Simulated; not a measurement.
Al2O3:

```xyz
10
Lattice="2.3988 1.3849 4.4627 -2.3988 1.3849 4.4627 0.0000 -2.7699 4.4627" Properties=species:S:1:pos:R:3 pbc="T T T"
Al    0.0000    0.0000    9.2806
Al    0.0000    0.0000    4.1075
Al    0.0000    0.0000    6.6941
Al    0.0000    0.0000    0.0000
O    -0.6910   -1.2973    5.4640
O    -1.4690   -0.0502    7.9241
O     0.7780   -1.2471    7.9241
O    -0.7780    1.2471    5.4640
O     1.4690    0.0502    5.4640
O     0.6910    1.2973    7.9241
```

Measurements of this composition are mostly on another form, of space group No. 167.

Program: an electronic-structure code. Alike in all runs: potentials or basis built-in PAW; no spin polarisation; cell as given; k mesh 7 × 7 × 7.

Question: Order these runs on this cell by their pressure, lowest first.
A. level r2SCAN; cutoff (eV) 500; smearing fermi-dirac 0.05 eV; points for each segment of the path 10
B. level PBEsol; cutoff (eV) 420; smearing fermi-dirac 0.05 eV; points for each segment of the path 10
C. level PBE; cutoff (eV) 420; smearing gaussian 0.013 eV

Answer: A (0.8 GPa), B (2.8 GPa), C (8.0 GPa).

Caveats: the PAW data sets come from PBE, with cores solved anew for the run's functional, which leaves a small shift of forces and pressure (some runs).

Wall-clock times with 10 atoms in the input: PBE single point, 2.5 s on 4 threads of Arm Neoverse V2; PBEsol band structure, 7.4 s on 4 threads of Arm Neoverse V1; r2SCAN band structure, 15 s on 4 threads of Arm Neoverse V2. The times give a sense of scale, and aren't a controlled comparison. The hosts were shared with other jobs. The program was a development build.
